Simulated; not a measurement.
The system is Cd2SeS.

```
Cd Se S
1.0
     4.29765    0.00000    0.00000
    -2.14883    3.72188    0.00000
     0.00000    0.00000    7.00787
Cd Se S
2 1 1
Direct
  0.33333 0.66667 0.00964
  0.00000 0.00000 0.49023
  0.33333 0.66667 0.62575
  0.00000 0.00000 0.12238
```

The cell comes from a database or a generator and needn't be the stable form of this composition.

Base run:

```yaml
Program: an electronic-structure code
Functional: r2SCAN
Potentials_or_basis: built-in PAW
Cutoff: 500 eV
Density_cutoff: 2000 eV
k_mesh: 7 × 7 × 4
Occupations: fermi-dirac, width 0.05 eV
Spin: no spin polarisation
```

Its results: band gap on the k mesh 1.15 eV, direct; pressure -1.7 GPa; largest force 0.025 eV/Å.

Task: The run is repeated on the same cell with these changes: spin from no spin polarisation to spin-orbit coupling, no magnetisation; potential files from those of the base run to others of the same set. What comes out?

Result: Band gap on the k mesh 1.05 eV, direct; pressure -1.8 GPa; largest force 0.025 eV/Å.

Spin-orbit coupling splits the band edges, which narrows the gap.

Caveats: the PAW data sets come from PBE, with cores solved anew for the run's functional, which leaves a small shift of forces and pressure.

Not every run made on this cell is shown here.

Wall times with 4 atoms in the input: r2SCAN band structure, 45 s; r2SCAN band structure with spin-orbit coupling, 2.7 min. They ran on 2 threads of Arm Neoverse V2. Launch command: `dft run input.yaml --threads 2 --pin off --max-ram 5632MiB --backend cpu --events-out ev --progress --plain --runs-dir out`. This isn't a like-for-like benchmark. The hosts were shared, and the program was a development build.
